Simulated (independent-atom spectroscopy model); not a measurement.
Simulated ion backscattering from a thin film (Rutherford cross sections with L'Ecuyer screening, mean atomic weights, no energy loss or resonances); ideal resolution, and atoms about as light as the ion give no peak. Conditions: 2 MeV ⁴He ions, scattering angle 120°.

Question: Which composition gives this spectrum?

```tsv
energy (keV)	relative intensity
927	15.6
1579	45.9
1797	100.0
```

In this model the signal per atom, relative to the largest, is 0.0261 for the peak at 927, 0.230 for the peak at 1579, 1.00 for the peak at 1797.

A. V₂CdO₆
B. V₂CdO₄
C. VCdO₃
D. V₂Cd₃O₈

Answer: A. Assignments: 927 O, 1579 V, 1797 Cd. Intensity over signal per atom gives O 15.6/0.0261 ≈ 600, V 45.9/0.230 ≈ 200, Cd 100.0/1.00 ≈ 100, in the ratio 6 : 2 : 1.
